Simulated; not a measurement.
Two states of EuAg₂

```
CELL_PARAMETERS angstrom
-2.36841 3.72908 4.06615
2.36841 -3.72908 4.06615
2.36841 3.72908 -4.06615
ATOMIC_POSITIONS crystal
Ag 0.23000 0.17000 0.06000
Ag 0.61000 0.17000 0.44000
Ag 0.77000 0.83000 0.94000
Ag 0.39000 0.83000 0.56000
Eu 0.79000 0.54000 0.25000
Eu 0.21000 0.46000 0.75000
```

Single point with PBE. Cutoff 420 eV, PAW datasets, 5×5×5 Γ-centred k mesh, fermi-dirac filling (width 0.1 eV).

State A: Eu5 up, Eu6 down (collinear spin). State B: Eu5 up, Eu6 up (collinear spin).

**Question.** Which state is lower, and how do they differ?

**Answer.** State B is lower by 3.2 meV an atom at zero smearing. So small a gap isn't resolved on this mesh where a state is a metal.

```tsv
state	free energy (meV/atom)	largest moment in a small sphere (μB)	net moment (μB/cell)	gap on mesh (eV)	pressure (GPa)	largest force (eV/Å)
A	2.7	6.76	0.00	metal	2.7	0.58
B	0.0	6.78	14.07	metal	2.7	0.59
```

Origin: a database entry at a rescaled volume. Caveats: the k mesh is coarse if the cell is a metal; f shells without a U or exact exchange are poorly placed.

Timing: of two timed runs behind this (inputs of 6 atoms), the shorter took 2.1 min of wall time and the longer 2.9 min, on one thread (processor not recorded). The program was a development build.
